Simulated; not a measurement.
# LaC2 (Immm): equation of state

An exercise on one series of results from a longer session: the logs are not shown, and one member is left open.

Computed with an electronic-structure code (DFT r²SCAN, scalar-relativistic, plane waves, PAW, unless a step's input says otherwise).

1 further run of the same task is left out (it didn't finish).

## The starting structure

The structure is orthorhombic, space group Immm (No. 71). Conventional cell: a = 4.020 Å, b = 4.858 Å, c = 5.431 Å, α = 90.00°, β = 90.00°, γ = 90.00°. C (site symmetry m2m) has 1 C at 1.29 Å as nearest neighbours. La (site symmetry mmm) is surrounded by 8 C at 2.69 to 2.79 Å.

Structure file:

```
CELL_PARAMETERS angstrom
-2.00978 2.42922 2.71560
2.00978 -2.42922 2.71560
2.00978 2.42922 -2.71560
ATOMIC_POSITIONS crystal
C 0.63253 0.50000 0.13253
C 0.36747 0.50000 0.86747
La 0.00000 0.00000 0.00000
```

An earlier run at r²SCAN left this cell at 17.677 Å³/atom and 0.00 GPa (12×12×12 mesh).

Volume factors to run: 0.980, 1.020, 0.960, 1.040, 1.070.

Set-up of the first run:

Input file input.yaml:

```yaml
crystal:
  lattice:
    - [-1.9962901866, 2.4129177627, 2.6973744637]
    - [1.9962901866, -2.4129177627, 2.6973744637]
    - [1.9962901866, 2.4129177627, -2.6973744637]
  atoms:
    - { symbol: C, position: [0.6325326176, 0.5, 0.1325326176] }
    - { symbol: C, position: [0.3674673824, 0.5, 0.8674673824] }
    - { symbol: La, position: [0.0, 0.0, 0.0] }
basis:
  ecutwfc: 500
  ecutrho_ratio: 4
kpoints:
  mp_grid: { grid: [12, 12, 12] }
hamiltonian:
  xc: r2scan
scf:
  occupations: { method: gaussian, width: 0.05 }
output:
  forces: true
  stress: true
  eigenvalues: true
relax:
  f_tol: 0.01
  max_steps: 40
  cell: { stress_tol: 0.1, fix: [volume] }
```

Launch:

```sh
> dft run input.yaml --threads 2 --pin off --max-ram 3072MiB --backend cpu --events-out ev --progress --plain --runs-dir out
```

Steps of the session up to this table: At 0.980 of the relaxed volume; Volume × 1.020; At 0.960 of the relaxed volume; At 1.040 of the relaxed volume; At 1.070 of the relaxed volume.

One of the session's tables, all rows but one given; the rest of the session is left out.

It belongs to the step «Energy and pressure against volume». 

```
volume (Å³/atom)  energy (meV/atom)  pressure (GPa)
          16.970               8.62            4.06
          17.324               2.07            1.92
          17.677               0.00            0.00
          18.031                  ?               ?
          18.385               7.52           -3.28
          18.915              21.86           -5.32
```

Q: Estimate the row for volume (Å³/atom) = 18.031 from the others.

Worked estimate for «energy (meV/atom)». A straight line through the neighbours (17.677, 0.00) and (18.385, 7.52) gives 0.00 + (7.52 − 0.00) × (18.031 − 17.677) / (18.385 − 17.677) = 3.76; a parabola fitted to 4 rows on both sides gives 2.02.

As computed: energy (meV/atom): 1.95; pressure (GPa): -1.73. In «energy (meV/atom)» the line misses by +1.81 and the parabola by +0.07.

Wall time of the runs with 3 atoms in the input, where recorded: r2SCAN fixed-volume relaxation (5 runs), 52 to 80 s each; r2SCAN single point, 61 s. They ran on 2 threads of Intel Xeon Platinum 8375C (Ice Lake). The times give a sense of scale, and aren't a controlled comparison. The hosts were shared with other jobs. The program was a development build.
